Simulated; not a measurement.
# ZrRh: computed properties

Computed with DFT PBE, scalar-relativistic, plane waves, PAW.

Plane waves to 420 eV, a k mesh through Γ of 14×14×14 on the computed 2-atom cell and Gaussian smearing (0.10 eV); no spin polarisation.

The structure is relaxed at this level of theory with its symmetry kept. Whether it is the stable form of this composition wasn't checked.

It takes space group Pm-3m (No. 221, cubic). The conventional cell has a = 3.295 Å, b = 3.295 Å, c = 3.295 Å, α = 90.00°, β = 90.00°, γ = 90.00°. Zr (site symmetry m-3m) is surrounded by 8 Rh at 2.85 Å. Rh (site symmetry m-3m) is surrounded by 8 Zr at 2.85 Å.

```json
{"Volume per atom": "17.88 Å³", "Formation energy from the elements' standard states (uncorrected)": "-0.756 eV/atom", "Kohn–Sham band gap": "none (metal)", "Density of states at the Fermi level": "2.05 states/eV per cell", "Löwdin character within 0.5 eV of the Fermi level": "Zr 4d 51 %, Rh 4d 36 %, unprojected 4 %", "Bader charges (e)": "Zr (1 in the cell) 1.44, Rh (1 in the cell) -1.44"}
```

Cost: 1 run of about 0.35 core-minutes, on Arm Neoverse V1 (shared hosts).